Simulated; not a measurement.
Input and output of a zone-centre phonon calculation by perturbation theory on Nb2O5 (C2/m) from a database of computed structures (a plane-wave code, PBEsol). Cell and atoms come from a relaxation with PBEsol.

The input:
```yaml
crystal:
  lattice:
    - [6.4340900996, -1.9101848945, 0.0103546592]
    - [6.4340900996, 1.9101848945, 0.0103546592]
    - [-0.0517584878, 0.0, 3.9581471138]
  atoms:
    - { symbol: Nb, position: [0.8533815053, 0.8533815053, 0.9376621417] }
    - { symbol: Nb, position: [0.1466184947, 0.1466184947, 0.0623378583] }
    - { symbol: O, position: [0.8511021589, 0.8511021589, 0.4867951832] }
    - { symbol: O, position: [0.1488978411, 0.1488978411, 0.5132048168] }
    - { symbol: O, position: [0.0, 0.0, 0.0] }
    - { symbol: O, position: [0.6848314178, 0.6848314178, 0.0037394905] }
    - { symbol: O, position: [0.3151685822, 0.3151685822, 0.9962605095] }
kpoints:
  mp_grid: { grid: [6, 6, 6] }
hamiltonian:
  xc: pbesol
scf:
  occupations: { method: fixed }
phonons:
  method: dfpt
  dielectric: true
  qpoints: [[0, 0, 0]]
  rigid_motions: translations
```

Run as `dft run input.yaml --threads 2 --pin off --max-ram 29491MiB --backend cpu --events-out ev --progress --plain --runs-dir out`. It took 6.7 min on 2 threads of AMD EPYC 7R13 Processor (Zen 3), on a shared host; peak host memory 2 GiB.

The output, standing remarks left out:
```
Functional definition: PBEsol
Crystal: 7 atoms, lattice volume = 97.296 Å³
Basis set: ecut = 420 eV, 1913 PW (Γ)
Bands: 35, of which v1, the nominal top of the filled ones, is band 28 counted from 1 (27 counted from 0)
Symmetry: 4 space group operations
k-points: 112 of 216 (irreducible under 1 space group operation, time reversal used)
SCF converged after 12 iterations
Free energy (F): -11801.217030 eV
Fermi energy:    6.360811 eV
--- Band table (eV; the first three rows and the last of 112) ---
  k-point 0: bands = […, 4.8692, 4.9195, 5.1858, 5.3628, 5.4198, 5.6737, 8.7970, 9.0750, 9.4031, 10.7149, …]
  k-point 1: bands = […, 4.7116, 4.8694, 5.0148, 5.0740, 5.0853, 5.5234, 9.2393, 9.6141, 9.9351, 10.9486, …]
  k-point 2: bands = […, 4.2910, 4.4305, 4.5987, 5.0413, 5.1537, 5.9752, 9.8382, 10.6063, 10.9144, 11.4624, …]
  k-point 111: bands = […, 3.9641, 4.6824, 4.7940, 4.8186, 5.2668, 6.2243, 9.7706, 11.0564, 11.2272, 11.5639, …]
--- Phonons (Γ-DFPT): 12 representative perturbations + reference, on 112 of 216 k-points ---
  Γ frequencies (cm⁻¹): 0.00 0.00 0.00 118.71 133.50 142.65 200.33 208.27 213.60 224.34 285.50 294.26 305.26 348.15 364.61 484.60 485.09 631.72 680.37 695.26 812.13
  ε∞ (high-frequency dielectric tensor):
        5.173157     0.000000     0.180162
        0.000000     5.119884     0.000000
        0.180162     0.000000     5.456360
  ε⁰ (static dielectric tensor: ions relaxed, cell fixed):
       29.035128     0.000000     3.702508
        0.000000    30.172753     0.000000
        3.702508     0.000000    15.353382
  ε⁰ − ε∞ (ionic part):
       23.861971     0.000000     3.522345
        0.000000    25.052870     0.000000
        3.522345     0.000000     9.897022
  Born effective charges Z* (e; rows j = field, columns β = displacement):
    site 0:
         7.08184    0.00000    0.33839
         0.00000    6.85866    0.00000
         0.33269    0.00000    7.26002
    site 1:
         7.08184    0.00000    0.33839
         0.00000    6.85866    0.00000
         0.33269    0.00000    7.26002
    site 2:
        -1.09250    0.00000   -0.18311
         0.00000   -1.09476    0.00000
        -0.04483    0.00000   -5.58504
    site 3:
        -1.09250    0.00000   -0.18311
         0.00000   -1.09476    0.00000
        -0.04483    0.00000   -5.58504
    site 4:
        -6.81779    0.00000   -0.89405
         0.00000   -0.81700    0.00000
        -0.83089    0.00000   -1.11501
    site 5:
        -2.58045    0.00000    0.29174
         0.00000   -5.35541    0.00000
         0.12758    0.00000   -1.11748
    site 6:
        -2.58045    0.00000    0.29174
         0.00000   -5.35541    0.00000
         0.12758    0.00000   -1.11748
  ε∞ is read to err by 1.7e-2, Z* by 3.3e-2 e
  optical modes at Γ without the LO–TO term, one row a degenerate level:
      ω (cm⁻¹)  modes    IR ((D/Å)²/amu)
        118.71      1             0.0000
        133.50      1             0.0000
        142.65      1             3.4553
        200.33      1            26.8135
        208.27      1             0.0000
        213.60      1            29.3264
        224.34      1             0.0000
        285.50      1             0.0000
        294.26      1             2.9664
        305.26      1            22.8941
        348.15      1             0.0000
        364.61      1            40.5361
        484.60      1             0.0000
        485.09      1            77.7152
        631.72      1             0.0000
        680.37      1           103.0148
        695.26      1             0.0000
        812.13      1            42.5440
  optical modes at Γ + LO–TO along q̂ = [1.0000, 0.0000, 0.0000]:
      ω (cm⁻¹)  modes    IR ((D/Å)²/amu)
        118.71      1             0.0000
        133.50      1             0.0000
        142.65      1             3.4553
        208.27      1             0.0000
        213.60      1            29.3264
        224.34      1             0.0000
        250.37      1             0.8647
        285.50      1             0.0000
        295.37      1             4.4125
        318.52      1            16.7858
        348.15      1             0.0000
        484.60      1             0.0000
        485.09      1            77.7152
        543.34      1            27.0966
        631.72      1             0.0000
        690.87      1            99.8467
        695.26      1             0.0000
        971.34      1            89.7625
  optical modes at Γ + LO–TO along q̂ = [0.0000, 1.0000, 0.0000]:
      ω (cm⁻¹)  modes    IR ((D/Å)²/amu)
        118.71      1             0.0000
        133.50      1             0.0000
        149.05      1             0.0521
        200.33      1            26.8135
        208.27      1             0.0000
        224.34      1             0.0000
        285.50      1             0.0000
        294.26      1             2.9664
        295.20      1             2.5579
        305.26      1            22.8941
        348.15      1             0.0000
        364.61      1            40.5361
        484.60      1             0.0000
        631.72      1             0.0000
        680.37      1           103.0148
        695.26      1             0.0000
        812.13      1            42.5440
        815.49      1           107.8869
  optical modes at Γ + LO–TO along q̂ = [0.0000, 0.0000, 1.0000]:
      ω (cm⁻¹)  modes    IR ((D/Å)²/amu)
        118.71      1             0.0000
        133.50      1             0.0000
        142.65      1             3.4553
        203.09      1            24.8268
        208.27      1             0.0000
        213.60      1            29.3264
        224.34      1             0.0000
        285.50      1             0.0000
        295.21      1             2.8650
        338.65      1            29.2295
        348.15      1             0.0000
        385.71      1            18.6330
        484.60      1             0.0000
        485.09      1            77.7152
        631.72      1             0.0000
        695.26      1             0.0000
        808.55      1            45.4981
        960.41      1           117.7165
```

The rows of the band table are 0: (0, 0, 0) = Γ, 1: (0, 0, 1/6), 2: (0, 0, 1/3), 111: (-1/2, -1/2, -1/2).

All optical modes at Γ are real, from 119 to 812 cm⁻¹ without the longitudinal term; this says nothing of other wave vectors. With the long-range field the highest mode reaches 971 cm⁻¹. ε∞: a tensor with principal values 5.09, 5.12, 5.54. With the ions relaxed, ε⁰ is a tensor with principal values 14.4, 30.0, 30.2. Born charges, averaged over directions: Nb +7.07, O -3.02 to -2.59 e.

The values are computed, spin-unpolarised, and not measurements.

Spin-orbit coupling is left out.
